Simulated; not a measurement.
A relaxation of cell and atoms of a 4-atom cell of CdTe (P6_3mc) from a materials database with the program, at the level PBEsol. It starts from the PBE minimum.

```yaml
crystal:
  lattice:
    - [4.676732055, 0.0, 0.0]
    - [-2.3383660275, 4.0501687663, 0.0]
    - [0.0, 0.0, 7.6654907834]
  atoms:
    - { symbol: Cd, position: [0.3333333333, 0.6666666667, 0.0002204708] }
    - { symbol: Cd, position: [0.6666666667, 0.3333333333, 0.5002204708] }
    - { symbol: Te, position: [0.3333333333, 0.6666666667, 0.3747795292] }
    - { symbol: Te, position: [0.6666666667, 0.3333333333, 0.8747795292] }
kpoints:
  mp_grid: { grid: [6, 6, 4] }
hamiltonian:
  xc: pbesol
scf:
  occupations: { method: fermi_dirac, width: 0.02 }
relax:
  f_tol: 0.005
  cell: {}
output:
  write_density: true
  write_potential: true
  elf: true
  volumetric_format: npy
```

The output follows, shortened, with numbered blanks.
```
Functional definition: PBEsol
Crystal: 4 atoms, lattice volume = 145.196 Å³
[1]
Bands: 44, of which v1, the nominal top of the filled ones, is band 36 counted from 1 (35 counted from 0)
Symmetry: 12 space group operations
Space group: P63mc (ITA 186)
k-points: 21 of 144 (time reversal used)
relax step 1: F+E_penalty+E_count = -30172.60807328 eV  max|allowed force component| = 5.131e-3 eV/Å  Δτ_max = 0.0000 Å  P = -2.140 GPa  Ω = 145.196 Å³
--- Relaxed structure (4 steps of the walk, 4 accepted, 1 SCFs on fresh bases) ---
[2]
```

Q: Fill in the blanks. They hold the relaxed structure, cutoff and plane waves at Γ.

A:
```
[1]
Basis set: ecut = 420 eV, 2815 PW (Γ)
[2]
  F+E_penalty+E_count = -30172.66794608 eV   max|allowed force component| = 1.662e-4 eV/Å
  cell:  # Å, volume = 136.7520 Å³
    - [4.584411, 0.000000, 0.000000]
    - [-2.292205, 3.970216, 0.000000]
    - [0.000000, 0.000000, 7.513389]
  atoms:
    - { symbol: Cd, position: [0.333333, 0.666667, 0.000246] }
    - { symbol: Cd, position: [0.666667, 0.333333, 0.500246] }
    - { symbol: Te, position: [0.333333, 0.666667, 0.374754] }
    - { symbol: Te, position: [0.666667, 0.333333, 0.874754] }
```
The trailing digits, and the zero of the energies, depend on the potentials and thresholds.

Command: `dft run input.yaml --threads 2 --pin off --max-ram 2211MiB --backend cpu --events-out ev --progress --plain --runs-dir out`.

Q: What wall time did it need on 2 threads of Arm Neoverse N1 (shared host), load about 0.9 per core, and what peak of host memory did it reach?

A: About 50 s, with a peak of 0.45 GiB.

No spin polarisation and no zero-point or thermal motion.
